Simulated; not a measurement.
A plane-wave DFT run (scalar-relativistic PAW potentials unless the input names others): input and command.

```yaml
crystal:
  lattice:
    - [0.0, 1.99955, 2.03]
    - [1.99955, 0.0, 2.03]
    - [1.99955, 1.99955, 0.0]
  atoms:
    - { symbol: W, position: [0.0, 0.0, 0.0] }
basis:
  ecutwfc: 420
kpoints:
  mp_grid: { grid: [20, 20, 20] }
hamiltonian:
  xc: pbesol
scf:
  occupations: { method: fixed }
  max_iter: 60
output:
  forces: true
  eigenvalues: true
  stress: true
```

```bash
dft run input.yaml --threads 1 --pin off --max-ram 2560MiB --backend cpu --events-out ev --progress --plain --runs-dir out
```

Abridged log:
```
Basis set: ecut = 420 eV, 331 PW (Γ), exchange–correlation on 40×40×40 points (8 copies of the dense FFT grid, shifted against one another)
Bands: 11, of which v1, the nominal top of the filled ones, is band 7 counted from 1 (6 counted from 0)
Symmetry: 16 space group operations
k-points: 641 of 8000
SCF iter   1: F=—  HF=-10255.837834 eV  |F-HF|=—  |Δ(HF+E_count)|=         —  Δρ=7.02e-3  dr2=4.71e-3  ethr=1.77e-3  ⟨swp⟩=4.1  Hψ=35155  notcnv=0  defer=1257
SCF iter   2: F=—  HF=-10255.836015 eV  |F-HF|=—  |Δ(HF+E_count)|=   1.82e-3  Δρ=3.05e-3  dr2=7.47e-4  ethr=3.36e-5  ⟨swp⟩=2.0  Hψ=13560  notcnv=0  defer=1281
SCF iter   3: F=—  HF=-10255.835795 eV  |F-HF|=—  |Δ(HF+E_count)|=   2.20e-4  Δρ=3.10e-4  dr2=1.14e-5  ethr=5.34e-6  ⟨swp⟩=1.8  Hψ=7995  notcnv=0  defer=1264
SCF iter   4: F=—  HF=-10255.835790 eV  |F-HF|=—  |Δ(HF+E_count)|=   5.21e-6  Δρ=6.22e-5  dr2=3.47e-7  ethr=8.12e-8  ⟨swp⟩=2.8  Hψ=11177  notcnv=0  defer=104
SCF iter   5: F=-10255.835790 eV  HF=-10255.835790 eV  |F-HF|=1.50e-9  |Δ(HF+E_count)|=   4.89e-8  Δρ=1.56e-5  dr2=1.39e-8  ethr=2.48e-9  ⟨swp⟩=2.7  Hψ=10680  notcnv=0  defer=99
SCF iter   6: F=-10255.835790 eV  HF=-10255.835790 eV  |F-HF|=1.27e-10  |Δ(HF+E_count)|=  8.80e-10  Δρ=2.66e-6  dr2=3.82e-10  ethr=9.93e-11  ⟨swp⟩=4.5  Hψ=31811  notcnv=0
SCF 1 converged in 6 iterations: F = -10255.835790 eV  dr2 = 3.82e-10
SCF converged after 6 iterations
Free energy (F): -10255.835790 eV
Harris-Foulkes:  -10255.835790 eV  (|F-HF|=1.27e-10)
Internal energy: -10255.835790 eV  (E = F + TS)
E sigma→0 (E₀):  -10255.835790 eV
Fermi energy:    24.634213 eV
--- Forces (eV/Å), atoms counted from 1 ---
  atom   1  W      0.00000000     0.00000000     0.00000000
--- Stress (GPa, compression-positive) ---
       -2.834153       0.000000       0.000000
        0.000000      -2.834153       0.000000
        0.000000       0.000000      10.362153
  P = ⅓ Tr σ = 1.5646 GPa (15.646 kbar)
```

**Question.** Find the fault.

**Answer.** The fault is fixed occupations on a metal: they fill the same number of bands at every k-point, while the true filling differs from point to point (scf.occupations: {"method": "gaussian", "width": 0.15} → {"method": "fixed"}, the first being the value of the sound run). Setting it back cures it. The log, from which this was withheld above, says: «WARN: a fill by count may have filled part of one level: at k-index 408 the highest filled band, 21.633225 eV, and the lowest empty band, 21.633225 eV, stand 7.105e-15 eV apart, within the solve's uncertainty, 3.162e-4 eV. If they are one level, whatever splits it, however little, can move the result. A smearing (`scf.occupations.method` with a `width`) well over the split that the run's distortions make …» The run converged all the same, with an energy at zero smearing 231 meV/atom above the reference's, pressure 1.56 GPa, largest force 0.000 eV/Å, no gap on the mesh, so convergence alone doesn't show that an input is right. A reference run from the same start on usual settings converged with pressure -4.64 GPa, largest force 0.000 eV/Å, no gap on the mesh.

It took 7.1 s on 1 thread of Arm Neoverse V2 (shared host), peak memory 0.37 GiB.